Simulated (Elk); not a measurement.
# Deep levels in NdSe

```
Nd Se
1.0
     0.00000    2.93950    2.93950
     2.93950    0.00000    2.93950
     2.93950    2.93950    0.00000
Nd Se
1 1
Direct
  0.00000 0.00000 0.00000
  0.50000 0.50000 0.50000
```

Atom numbers follow the list: Nd1, Se2.

The cell comes from COD entry 1537356, which wasn't checked; take it as a given geometry.

Where the f shell is localised, expect the real compound to differ from this run without U.

Runs of this kind can end on a higher state of the open shell or of the magnetic order, so this needn't be the ground state of the method.

Computed with DFT, PBE, all-electron APW+lo, Dirac cores, scalar-relativistic bands (Elk 11.2.3 with local patches).

The runs use a Γ-centred 9×9×9 k mesh, Fermi–Dirac smearing of 0.0544 eV, R·Kmax = 8 on the mean sphere radius, lmax = 10, spin-polarised from start moments Nd1 up, ending with a cell moment of 3.66 μB; no run of a second program bears this one out, and levels, gaps and moments can depend on Elk's basis and start.

Levels are Kohn–Sham eigenvalues in eV below the Fermi level. Cores are solved by the Dirac equation on point nuclei, without Breit or QED terms; the bands are scalar-relativistic. These are initial-state values: measured binding energies are usually larger (except deep s levels of the heaviest atoms), while splittings and shifts carry over better.

Nd1 (sphere radius 2.76 bohr, 57.90 e inside): 1s 43361.3, 2s 7008.6, 2p1/2 6629.9, 2p3/2 6109.9, 3s 1519.44, 3p1/2 1357.85, 3p3/2 1254.04, 3d3/2 972.83, 3d5/2 950.40, 4s 300.61, 4p1/2 239.60, 4p3/2 217.02, 4d3/2 116.75, 4d5/2 112.75

Problem. List the core levels of Se2.

Solution. 1s 12496.1, 2s 1601.58, 2p1/2 1436.23, 2p3/2 1394.47, 3s 208.55, 3p1/2 152.01, 3p3/2 146.14.

Problem. What are the spin–orbit splittings of the core shells of Se2?

Solution. 2p 41.8 eV, 3p 5.9 eV.

Run time: the Elk run behind this (2 atoms in its input) took 4.5 min on one thread (processor not recorded).
